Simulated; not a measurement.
## Perturbing CaAlSiHO₅

Base: a COD entry whose atoms were relaxed with PBE, the cell held.

```yaml
crystal:
  lattice:
    - [5.68300, 0.00000, 0.00000]
    - [0.00000, 7.05500, 0.00000]
    - [0.00000, 0.00000, 8.54200]
  atoms:
    - { symbol: Ca, position: [0.02923, 0.36294, 0.66473] }
    - { symbol: Ca, position: [0.52923, 0.13706, 0.33527] }
    - { symbol: Ca, position: [0.97077, 0.86294, 0.83527] }
    - { symbol: Ca, position: [0.47077, 0.63706, 0.16473] }
    - { symbol: Al, position: [0.74356, 0.26093, 0.99537] }
    - { symbol: Al, position: [0.24356, 0.23907, 0.00463] }
    - { symbol: Al, position: [0.25644, 0.76093, 0.50463] }
    - { symbol: Al, position: [0.75644, 0.73907, 0.49537] }
    - { symbol: Si, position: [0.51222, 0.62019, 0.81048] }
    - { symbol: Si, position: [0.01222, 0.87981, 0.18952] }
    - { symbol: Si, position: [0.48778, 0.12019, 0.68952] }
    - { symbol: Si, position: [0.98778, 0.37981, 0.31048] }
    - { symbol: H, position: [0.01974, 0.52552, 0.99328] }
    - { symbol: H, position: [0.51974, 0.97448, 0.00672] }
    - { symbol: H, position: [0.98026, 0.02552, 0.50672] }
    - { symbol: H, position: [0.48026, 0.47448, 0.49328] }
    - { symbol: O, position: [0.48948, 0.42874, 0.92946] }
    - { symbol: O, position: [0.98948, 0.07126, 0.07054] }
    - { symbol: O, position: [0.51052, 0.92874, 0.57054] }
    - { symbol: O, position: [0.01052, 0.57126, 0.42946] }
    - { symbol: O, position: [0.57387, 0.78911, 0.93336] }
    - { symbol: O, position: [0.07387, 0.71089, 0.06664] }
    - { symbol: O, position: [0.42613, 0.28911, 0.56664] }
    - { symbol: O, position: [0.92613, 0.21089, 0.43336] }
    - { symbol: O, position: [0.26575, 0.64820, 0.71114] }
    - { symbol: O, position: [0.76575, 0.85180, 0.28886] }
    - { symbol: O, position: [0.73425, 0.14820, 0.78886] }
    - { symbol: O, position: [0.23425, 0.35180, 0.21114] }
    - { symbol: O, position: [0.74333, 0.61218, 0.69328] }
    - { symbol: O, position: [0.24333, 0.88782, 0.30672] }
    - { symbol: O, position: [0.25667, 0.11218, 0.80672] }
    - { symbol: O, position: [0.75667, 0.38782, 0.19328] }
    - { symbol: O, position: [0.00471, 0.39757, 0.93493] }
    - { symbol: O, position: [0.50471, 0.10243, 0.06507] }
    - { symbol: O, position: [0.99529, 0.89757, 0.56507] }
    - { symbol: O, position: [0.49529, 0.60243, 0.43493] }
```

Atoms are numbered from 1 in the order listed; like atoms form one site, named after its first atom.

Method: Kohn–Sham DFT, PBE, plane waves and PAW, scalar-relativistic, 420 eV cutoff, Γ-centred 4×3×3 k-points, Fermi–Dirac smearing 0.02 eV.

Gradients in 10²¹ V/m², for some of the sites:

```csv
site,atoms,V_zz base,η base,V_zz variant,η variant
Ca2,2,-2.69,0.14,-2.75,0.13
Ca4,4,-2.69,0.14,-2.63,0.14
Al6,6,2.46,0.93,2.47,0.92
Al8,8,2.46,0.93,2.43,0.92
Si9,"9, 10",2.07,0.91,2.06,0.92
Si11,11,2.07,0.91,2.12,0.96
H13,"13, 15",1.86,0.04,1.86,0.04
H16,16,1.86,0.04,2.83,0.03
O20,20,6.63,0.75,6.60,0.76
O23,23,5.54,0.19,5.25,0.16
O24,24,5.54,0.19,5.56,0.18
O25,25,6.47,0.25,6.46,0.26
O31,31,6.24,0.44,6.23,0.44
O36,36,7.47,0.64,7.48,0.63
```

Task: Which change was made?
A. volume scaled by 0.95, ions at fixed fractional positions
B. xy engineering shear strain of +2 %, ions at fixed fractional positions
C. atom 16 (H) moved by 0.05 Å along (0.000, 0.050, 0.000) Å
D. x and y compressed by 4 %, ions at fixed fractional positions

Result: C. It leaves 36 symmetry-distinct sites where the base has 9, which no other option does. The largest change of V_zz is on H16, from 1.86 to 2.83. In per cent, |V_zz| changes by -3 to +2 on Ca, -1 to 0 on Al, 0 to +3 on Si, 0 to +52 on H, -5 to 0 on O (all sites that start above 0.5). The table leaves out 19 of the 33 sites, with |V_zz| up to 7.49; their tensors move by 0.07 at most along any direction. The statements above cover all sites.

For the variant: The atoms aren't relaxed after the move (largest force 1.2 eV/Å).

Time and hardware: 5 timed runs behind this (inputs of 36 atoms) needed 1.8 to 7.3 min of wall time each (median 2.4 min), on one thread of Arm Neoverse V1. Launch command: `dft run input.yaml --threads 1 --pin off --max-ram 3072MiB --backend cpu --events-out ev --progress --plain --runs-dir out`. The hosts were shared, and the program was a development build.
